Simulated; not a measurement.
# EuRhGe3

Computed with an electronic-structure code (plane waves, PAW, 420 eV cutoff): PBE+U (U_eff = 6 eV on Eu 4f), scalar-relativistic, collinear spin, Γ-centred 8×8×8 mesh, 0.05 eV Gaussian smearing; PAW files: the program's generated set soft_2.

```
CELL_PARAMETERS angstrom
-2.23162 2.23162 5.09801
2.23162 -2.23162 5.09801
2.23162 2.23162 -5.09801
ATOMIC_POSITIONS crystal
Eu 0.99982 0.99982 0.00000
Ge 0.24519 0.74519 0.50000
Ge 0.74519 0.24519 0.50000
Ge 0.58651 0.58651 0.00000
Rh 0.34910 0.34910 0.00000
```

The chain of runs began from a structure of the Materials Project database, expanded in volume; all values here are this work's own. Such entries can be computed or ordered models and not known phases.

Magnetic state: ferromagnetic, site spin moments Eu 6.91 μB.

The cell is relaxed to zero pressure at this level.

The cell has space group I4mm (read at 0.01 Å). In it the stress is 0.01, 0.01, -0.01, 0.00, 0.00, 0.00 GPa and the largest force component 0.002 eV/Å. Each change below starts from this cell, without further relaxation. Stress is in GPa, positive in compression, in the order xx, yy, zz, yz, xz, xy; energies are counted from the cell above and are free energies with the smearing's entropy, which match forces and stress in a metal.

Question: One atom was moved along a Cartesian axis, and these forces appeared. Which atom, and about how far?
```tsv
atom	Fx (eV/Å)	Fy	Fz
Eu1	0.000	0.000	-0.887
Ge2	0.000	0.000	0.369
Ge3	0.000	0.000	0.369
Ge4	0.000	0.000	-0.015
Rh5	0.000	0.000	0.164
```

Answer: Atom 1 (Eu) is moved by 0.20 Å along z; the energy changes by 85.8 meV per cell.

Question: A single strain component, atoms carried along, gave the stress 1.51, 0.54, 0.57, 0.00, 0.00, 0.00. Which component, and about how large?

Answer: An engineering strain of -1 % in xx; the energy changes by 4.7 meV per cell.

These numbers lack spin–orbit coupling. The run wasn't fully tested for a lower electronic state. Site moments are of spin, integrated over atomic spheres. Only parallel moments were tried, so the real magnetic order may be another.

Run times: 3 timed runs behind this (inputs of 5 atoms) needed 28 s to 2 min of wall time each, on 4 threads of Arm Neoverse V2. Launch command: `dft run input.yaml --threads 4 --pin off --max-ram 7168MiB --backend cpu --events-out ev --progress --plain --runs-dir out`. The hosts were shared with other jobs. The program was a development build.
